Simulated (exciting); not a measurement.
# MoPt (P-6m2) in exciting: relaxation of the atoms with BLYP

Aim: the relaxation of the atoms of MoPt with BLYP.

Everything below comes from runs of exciting sodium. Logs are shortened: lines on timing, memory, paths and dates and some standing lists are left out, and cuts for length are marked.

## 1. Starting point

It takes space group P-6m2 (No. 187, hexagonal). The conventional cell has a = 2.895 Å, b = 2.895 Å, c = 4.645 Å, α = 90.00°, β = 90.00°, γ = 120.00°. Pt (site symmetry -6m2) is surrounded by 6 Mo at 2.86 Å and 6 Pt at 2.89 Å. Around Mo (site symmetry -6m2) lie 6 Pt at 2.86 Å and 6 Mo at 2.89 Å.

The cell comes from a database or a generator and needn't be the stable form of this composition.

## 2. Relaxation of the atoms, BLYP

File input.xml:

```xml
<input>
  <title>MoPt</title>
  <structure speciespath="./" tshift="false">
    <crystal scale="1">
      <basevect>5.470364729162 0.000000000000 0.000000000000</basevect>
      <basevect>-2.735182364581 4.737474823457 0.000000000000</basevect>
      <basevect>0.000000000000 0.000000000000 8.777261859168</basevect>
    </crystal>
    <species speciesfile="Pt.xml" rmt="2.3">
      <atom coord="0.333333333300 0.666666666700 0.500000000000"/>
    </species>
    <species speciesfile="Mo.xml" rmt="2.3">
      <atom coord="0.666666666700 0.333333333300 0.000000000000"/>
    </species>
  </structure>
  <groundstate do="fromscratch" ngridk="11 11 6" rgkmax="9" gmaxvr="14" lmaxapw="10" lmaxmat="10" lmaxvr="8" stype="Methfessel-Paxton 1" swidth="0.00367493" nempty="18" ValenceRelativity="iora*" epsengy="1e-05" epspot="1e-05" maxscl="60" tforce="true" outputlevel="normal">
    <libxc exchange="XC_GGA_X_B88" correlation="XC_GGA_C_LYP"/>
  </groundstate>
  <relax method="bfgs" epsforce="0.0005" maxsteps="30" outputlevel="normal"/>
</input>
```

Potentials or basis: all-electron LAPW+lo, shipped species files, valence relativity iora*.

The run is started by

```console
> OMP_NUM_THREADS=1 exciting_smp
```

INFO.OUT:

```text
================================================================================
EXCITING SODIUM started
All units are atomic (Hartree, Bohr, etc.)
================================================================================

********************************************************************************
* Structural optimisation starting from atomic densities                       *
********************************************************************************

++++++++++++++++++++++++++++++++++++++++++++++++++++++++++++++++++++++++++++++++
+ Starting initialization                                                      +
++++++++++++++++++++++++++++++++++++++++++++++++++++++++++++++++++++++++++++++++

 Lattice vectors (cartesian) :
      5.4703647292      0.0000000000      0.0000000000
     -2.7351823646      4.7374748235      0.0000000000
      0.0000000000      0.0000000000      8.7772618592

 Reciprocal lattice vectors (cartesian) :
      1.1485861763      0.6631365381     -0.0000000000
      0.0000000000      1.3262730761      0.0000000000
      0.0000000000     -0.0000000000      0.7158479954

 Unit cell volume                           :     227.4690183984
 Brillouin zone volume                      :       1.0904791131

 Species :    1 (Pt)
     parameters loaded from                 :    Pt.xml
     name                                   :    platinum
     nuclear charge                         :     -78.00000000
     electronic charge                      :      78.00000000
     atomic mass                            :  355605.43990000
     muffin-tin radius                      :       2.30000000
     # of radial points in muffin-tin       :     450

     atomic positions (lattice) :
       1 :   0.33333333  0.66666667  0.50000000

 Species :    2 (Mo)
     parameters loaded from                 :    Mo.xml
     name                                   :    molybdenum
[... 75 lines left out ...]
 Coulomb energy                             :    -47317.01173676
 Exchange energy                            :      -475.63233214
 Correlation energy                         :        -6.38727767
[... 531 lines left out ...]
 RMS change in effective potential (target) :  0.990833E-08  ( 0.100000E-04)
 Absolute change in total energy   (target) :  0.111235E-05  ( 0.100000E-04)
 Charge distance                   (target) :  0.196573E-08  ( 0.100000E-04)
 Abs. change in max-nonIBS-force   (target) :   0.00000      ( 0.500000E-04)

++++++++++++++++++++++++++++++++++++++++++++++++++++++++++++++++++++++++++++++++
| Convergency criteria checked for the last 2 iterations                       +
| Convergence targets achieved. Performing final SCF iteration                 +
++++++++++++++++++++++++++++++++++++++++++++++++++++++++++++++++++++++++++++++++
 Total energy                               :    -22497.77488174
 _______________________________________________________________
 Fermi energy                               :         0.46547473
 Kinetic energy                             :     25310.58549809
 Coulomb energy                             :    -47325.72631202
 Exchange energy                            :      -476.24051860
 Correlation energy                         :        -6.39354921

 DOS at Fermi energy (states/Ha/cell)       :        29.29083285

 Electron charges :
     core                                   :        76.00000000
     core leakage                           :         0.00208546
     valence                                :        44.00000000
     interstitial                           :         4.76595336
     charge in muffin-tin spheres :
                  atom     1    Pt          :        75.74874817
                  atom     2    Mo          :        39.48529847
     total charge in muffin-tins            :       115.23404664
     total charge                           :       120.00000000

++++++++++++++++++++++++++++++++++++++++++++++++++++++++++++++++++++++++++++++++
+ Self-consistent loop stopped                                                 +
++++++++++++++++++++++++++++++++++++++++++++++++++++++++++++++++++++++++++++++++
 STATE.OUT is written

--------------------------------------------------------------------------------
- Writing atomic positions and forces                                          -
--------------------------------------------------------------------------------

 Atomic positions (lattice) :
 atom     1  Pt  :     0.33333333    0.66666667    0.50000000
 atom     2  Mo  :     0.66666667    0.33333333    0.00000000

 Total atomic forces including IBS (cartesian) :
 atom     1  Pt  :     0.00000000    0.00000000    0.00000000
 atom     2  Mo  :    -0.00000000   -0.00000000    0.00000000

 Atomic force components including IBS (cartesian) :
 atom     1  Pt  :    -0.00000000   -0.00000000    0.00000000   HF force
                 :     0.00000000   -0.00000000    0.00000000   core correction
                 :    -0.00000000   -0.00000000    0.00000000   IBS correction
 atom     2  Mo  :     0.00000000    0.00000000    0.00000000   HF force
                 :    -0.00000000    0.00000000    0.00000000   core correction
                 :     0.00000000    0.00000000    0.00000000   IBS correction

********************************************************************************
* Groundstate module stopped                                                   *
********************************************************************************

********************************************************************************
* Structure-optimization module started                                        *
********************************************************************************
 Output level for this task is set to normal

 Maximum displacement tau_BFGS   is         :         0.5000
 Maximum displacement tau_newton is         :         0.2000
 Maximum force target reached already at the initial configuration

********************************************************************************
* Structure-optimization module stopped                                        *
********************************************************************************

================================================================================
| EXCITING SODIUM stopped                                                      =
================================================================================
```

Wall time 3.1 min (1 thread of Arm Neoverse V2, shared host); peak memory 0.13 GiB.

Results:

```yaml
Free_energy: -612195.6411 eV
Band_gap_on_the_k_mesh: none (metal or under the smearing width)
All_electrons_inside_the_program's_atomic_spheres: Pt 75.75; Mo 39.49 (radii Pt 2.3, Mo 2.3 bohr)
Density_of_states_at_the_Fermi_level: 1.08 states/eV per cell
```

Spin-orbit coupling is left out, which matters for the levels of Pt.
